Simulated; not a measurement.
# SnPt on a mismatched substrate

These are results of an electronic-structure code, DFT PBEsol, scalar-relativistic, plane waves, PAW, not measurements. Settings: 420 eV cutoff, 12×12×10 k-mesh, Gaussian smearing of 0.10 eV, no spin polarisation.

Reference structure (relaxed):

```xyz
4
Lattice="4.1241 0.0000 0.0000 -2.0620 3.5716 0.0000 0.0000 0.0000 5.4392" Properties=species:S:1:pos:R:3 pbc="T T T"
Sn    0.0000    2.3810    1.3598
Sn    2.0620    1.1905    4.0794
Pt    0.0000    0.0000    0.0000
Pt    0.0000    0.0000    2.7196
```

The a-b plane is strained alike in both directions, as on a substrate, while c and the atoms relax within the symmetry that the strain leaves. Stress is positive in compression; energies are free energies at the smearing used, per atom. In a metal the modulus and the response of c depend on the k mesh and the smearing, and in simple metals such as Al they can be off by tens of per cent.

Spin–orbit coupling is left out, which can shift energies with elements as heavy as these.

```csv
strain (%),c (Å),σ in plane (GPa),ΔE (meV/atom)
-3.0,5.5610,8.42,31.07
-2.0,5.5148,5.56,13.71
-1.0,5.4748,2.74,3.39
+0.0,5.4392,0.01,0.00
+1.0,5.4103,-2.62,3.33
+2.0,5.3837,-5.06,13.03
+3.0,5.3595,-7.28,28.69
```

Get the biaxial modulus twice, from the stresses and from the energies of the innermost pair.

From stress: M = −Δσ/Δε = (2.74 − (-2.62)) / 0.020 = 268 GPa. Two in-plane directions each store σε/2, so the energy density is Mε²: M = (mean ΔE)/(V ε²) = 3.36 meV / (20.029 Å³ × 0.010²) × 0.16022 GPa Å³/meV = 269 GPa. The two agree.

How well does Mε², with M from the stresses, predict the outermost points?

30.2 meV predicted against 31.1 computed at -3.0 %; 30.2 meV predicted against 28.7 computed at +3.0 %. The departures hold terms beyond second order and the noise of the energies.

How does c respond, and up to what thickness can a film with 1 % or 2 % misfit stay coherent on a thick substrate?

c answers with ε_c = −0.59 ε. In an isotropic solid that ratio is 2ν/(1 − ν), so ν = r/(2 + r) = 0.23. A film of thickness h stores Mε²h per area, 26.8 mJ/m² per nm at 1 %. The Matthews–Blakeslee balance for pure edge misfit dislocations, h = b/(8πf(1 + ν)) × (ln(h/b) + 1), with b taken as the in-plane vector a = 4.12 Å, solved by iteration, gives 4.5 nm at f = 1 % and 1.6 nm at 2 %. This is an isotropic estimate in which the moduli cancel; the real Burgers vector, glide system, anisotropy and slow kinetics can shift it by a factor of a few, mostly upward.

Wall time of the runs with 4 atoms in the input, where recorded: PBEsol single point, 16 s; PBEsol cell relaxation (6 runs), 72 to 97 s each. They ran on one thread of Arm Neoverse V1. Launch command: `dft run input.yaml --threads 1 --pin off --max-ram 2560MiB --backend cpu --events-out ev --progress --plain --runs-dir out`. This isn't a like-for-like benchmark. The hosts were shared, and the program was a development build.
